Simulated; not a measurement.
**SrZrO₃: Y on a Zr site**

Theory: DFT PBE, scalar-relativistic, plane waves, PAW. (420 eV cutoff, 2×2×2 k-mesh, shifted by half a step, Gaussian smearing of 0.01 eV, collinear spin)

Host crystal, relaxed:

```xyz
5
Lattice="4.1722 0.0000 0.0000 0.0000 4.1722 0.0000 0.0000 0.0000 4.1722" Properties=species:S:1:pos:R:3 pbc="T T T"
Sr    2.0861    2.0861    2.0861
Zr    0.0000    0.0000    0.0000
O     0.0000    2.0861    0.0000
O     0.0000    0.0000    2.0861
O     2.0861    0.0000    0.0000
```

Supercell of 40 atoms, rows in host cell vectors: 0 2 0; -2 0 0; 0 0 2. Atoms relax at the host's cell, keeping the symmetry that the supercell leaves at the site. The cell is small, so energies carry finite-size errors of tenths of an eV. The host's Kohn–Sham gap is 3.32 eV.

Defect: Y on a Zr site, charge 0.

Command:

```bash
dft run input.yaml --threads 4 --pin off --max-ram 6144MiB --backend cpu --events-out ev --progress --plain --runs-dir out
```

The input:

```yaml
crystal:
  lattice:
    - [0.0, 8.344432584, 0.0]
    - [-8.344432584, 0.0, 0.0]
    - [0.0, 0.0, 8.344432584]
  atoms:
    - { symbol: Sr, position: [0.25, 0.25, 0.25] }
    - { symbol: Sr, position: [0.25, 0.25, 0.75] }
    - { symbol: Sr, position: [0.75, 0.25, 0.25] }
    - { symbol: Sr, position: [0.75, 0.25, 0.75] }
    - { symbol: Sr, position: [0.25, 0.75, 0.25] }
    - { symbol: Sr, position: [0.25, 0.75, 0.75] }
    - { symbol: Sr, position: [0.75, 0.75, 0.25] }
    - { symbol: Sr, position: [0.75, 0.75, 0.75] }
    - { symbol: "Y", position: [0.0, 0.0, 0.5], spin: 0.143 }
    - { symbol: Zr, position: [0.0, 0.0, 0.0] }
    - { symbol: Zr, position: [0.5, 0.0, 0.5] }
    - { symbol: Zr, position: [0.5, 0.0, 0.0] }
    - { symbol: Zr, position: [0.0, 0.5, 0.5] }
    - { symbol: Zr, position: [0.0, 0.5, 0.0] }
    - { symbol: Zr, position: [0.5, 0.5, 0.5] }
    - { symbol: Zr, position: [0.5, 0.5, 0.0] }
    - { symbol: O, position: [0.25, 0.0, 0.5], spin: 0.143 }
    - { symbol: O, position: [0.25, 0.0, 0.0] }
    - { symbol: O, position: [0.75, 0.0, 0.5], spin: 0.143 }
    - { symbol: O, position: [0.75, 0.0, 0.0] }
    - { symbol: O, position: [0.25, 0.5, 0.5] }
    - { symbol: O, position: [0.25, 0.5, 0.0] }
    - { symbol: O, position: [0.75, 0.5, 0.5] }
    - { symbol: O, position: [0.75, 0.5, 0.0] }
    - { symbol: O, position: [0.0, 0.5, 0.25] }
    - { symbol: O, position: [0.0, 0.5, 0.75] }
    - { symbol: O, position: [0.5, 0.5, 0.25] }
    - { symbol: O, position: [0.5, 0.5, 0.75] }
    - { symbol: O, position: [0.0, 1.0, 0.25], spin: 0.143 }
    - { symbol: O, position: [0.0, 1.0, 0.75], spin: 0.143 }
    - { symbol: O, position: [0.5, 1.0, 0.25] }
    - { symbol: O, position: [0.5, 1.0, 0.75] }
    - { symbol: O, position: [0.0, 0.25, 0.5], spin: 0.143 }
    - { symbol: O, position: [0.0, 0.25, 0.0] }
    - { symbol: O, position: [0.5, 0.25, 0.5] }
    - { symbol: O, position: [0.5, 0.25, 0.0] }
    - { symbol: O, position: [0.0, 0.75, 0.5], spin: 0.143 }
    - { symbol: O, position: [0.0, 0.75, 0.0] }
    - { symbol: O, position: [0.5, 0.75, 0.5] }
    - { symbol: O, position: [0.5, 0.75, 0.0] }
  host:
    lattice:
      - [4.172216292, 0.0, 0.0]
      - [0.0, 4.172216292, 0.0]
      - [0.0, 0.0, 4.172216292]
    atoms:
      - { symbol: Sr, position: [0.5, 0.5, 0.5] }
      - { symbol: Zr, position: [0.0, 0.0, 0.0] }
      - { symbol: O, position: [0.0, 0.5, 0.0] }
      - { symbol: O, position: [0.0, 0.0, 0.5] }
      - { symbol: O, position: [0.5, 0.0, 0.0] }
basis:
  ecutwfc: 420
  xc_grid: 2
kpoints:
  mp_grid: { grid: [2, 2, 2], shift: [0.5, 0.5, 0.5] }
hamiltonian:
  xc: pbe
scf:
  occupations: { method: gaussian, width: 0.01 }
output:
  forces: true
  stress: false
  eigenvalues: true
  populations: true
  charged_corrections: { defect_position: [0.0, 0.0, 0.5] }
  write_density: true
  write_potential: true
  elf: true
  volumetric_format: npy
magnetization:
  spin_polarized: true
relax:
  adjacent_minimum: "off"
  f_tol: 0.025
  max_steps: 45
```

From the output:

```
Warning: RAYON_NUM_THREADS=4 ignored (pool sized by the plan → 4); use --threads N
Crystal: 40 atoms, lattice volume = 581.019 Å³
Basis set: ecut = 420 eV, 11363 PW (Γ), exchange–correlation on 120×120×120 points (8 copies of the dense FFT grid, shifted against one another)
Bands: 201, of which v1, the nominal top of the filled ones, is band 160 counted from 1 (159 counted from 0)
Symmetry: 48 space group operations
Space group: Pm-3m (ITA 221), of the structure as read, at distance tolerance 8.3e-5 Å
k-points: 1 of 8
relax step   1: F+E_penalty+E_count = -75174.12627842 eV  Δ(F+E_penalty+E_count) = +0.000e0 eV  max|allowed force component| = 2.610e0 eV/Å  Δτ_max = 0.0000 Å
relax step   2: F+E_penalty+E_count = -75174.39591056 eV  Δ(F+E_penalty+E_count) = -2.696e-1 eV  max|allowed force component| = 1.069e0 eV/Å  Δτ_max = 0.1444 Å
relax step   3: F+E_penalty+E_count = -75174.68197728 eV  Δ(F+E_penalty+E_count) = -2.861e-1 eV  max|allowed force component| = 1.069e-1 eV/Å  Δτ_max = 0.1154 Å
relax step   4: F+E_penalty+E_count = -75174.69302579 eV  Δ(F+E_penalty+E_count) = -1.105e-2 eV  max|allowed force component| = 4.855e-2 eV/Å  Δτ_max = 0.0205 Å
relax step   5: F+E_penalty+E_count = -75174.69373191 eV  Δ(F+E_penalty+E_count) = -7.061e-4 eV  max|allowed force component| = 4.477e-3 eV/Å  Δτ_max = 0.0040 Å
SCF converged after 7 iterations
Free energy (F): -75174.693732 eV
E sigma→0 (E₀):  -75174.693732 eV
Fermi energy:    8.625111 eV
```

The relaxation gained 0.57 eV in 5 steps. Time: 24 s on 4 threads of Intel(R) Xeon(R) 6975P-C (Granite Rapids), on a shared host, peak memory 1.5 GiB.